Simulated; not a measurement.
The system is CaMn2As2.

```
CELL_PARAMETERS angstrom
4.00034 0.00000 0.00000
-2.00017 3.46439 0.00000
0.00000 0.00000 6.99554
ATOMIC_POSITIONS crystal
As 0.33333 0.66667 0.27090
As 0.66667 0.33333 0.72910
Mn 0.66667 0.33333 0.38413
Mn 0.33333 0.66667 0.61587
Ca 0.00000 0.00000 0.00000
```

The cell is a database's computed one.

Alike in all runs: program unnamed; functional PBE; potentials or basis built-in PAW; cutoff 420 eV (not typed: the program's choice for these potentials); k mesh 8 × 8 × 4; occupations fermi-dirac, width 0.05 eV.

The same cell was started in several ways:

| start | free energy over the lowest (meV/atom) | net moment (μB) | site or absolute moments (μB) | gap |
| --- | --- | --- | --- | --- |
| collinear spin, random start of up to 2.72 μB | 0.0 | 0.00 | As +0.01, -0.01; Mn -3.17, +3.17; Ca -0.00 | none (metal or under the smearing width) |
| collinear spin, antiferromagnetic start of up to 4 μB | 0.0 | 0.00 | As -0.01, +0.01; Mn +3.17, -3.17; Ca +0.00 | none (metal or under the smearing width) |
| collinear spin, ferromagnetic start of up to 4 μB | 79.9 | 5.19 | As -0.09; Mn +2.51; Ca -0.00 | none (metal or under the smearing width) |
| no spin polarisation | 266.0 | - | - | none (metal or under the smearing width) |
| collinear spin, ferrimagnetic start of up to 4 μB | 0.0 | 0.00 | As -0.01, +0.01; Mn +3.17, -3.17; Ca -0.00 | none (metal or under the smearing width) |

The spin-polarised runs without a constraint all converged, yet they end up to 80 meV/atom apart: a converged run can sit in a state that isn't the lowest. Allowing spin polarisation gains 266 meV/atom. A still lower state may exist.

Caveats: the starting moments weren't kept (some runs); the magnetic or orbital state may not be the lowest (some runs); forces of over 1 eV/Å show positions far from the minimum, so gaps and moduli don't describe the material at rest (some runs).

Timing: 5 timed runs behind this (PBE single point; inputs of 5 atoms) took 4.7 to 58 s of wall time each (median 31 s), on 2 threads of Arm Neoverse V1. Launch command: `dft run input.yaml --threads 2 --pin off --max-ram 5632MiB --backend cpu --events-out ev --progress --plain --runs-dir out`. The hosts were shared with other jobs. The program was a development build.
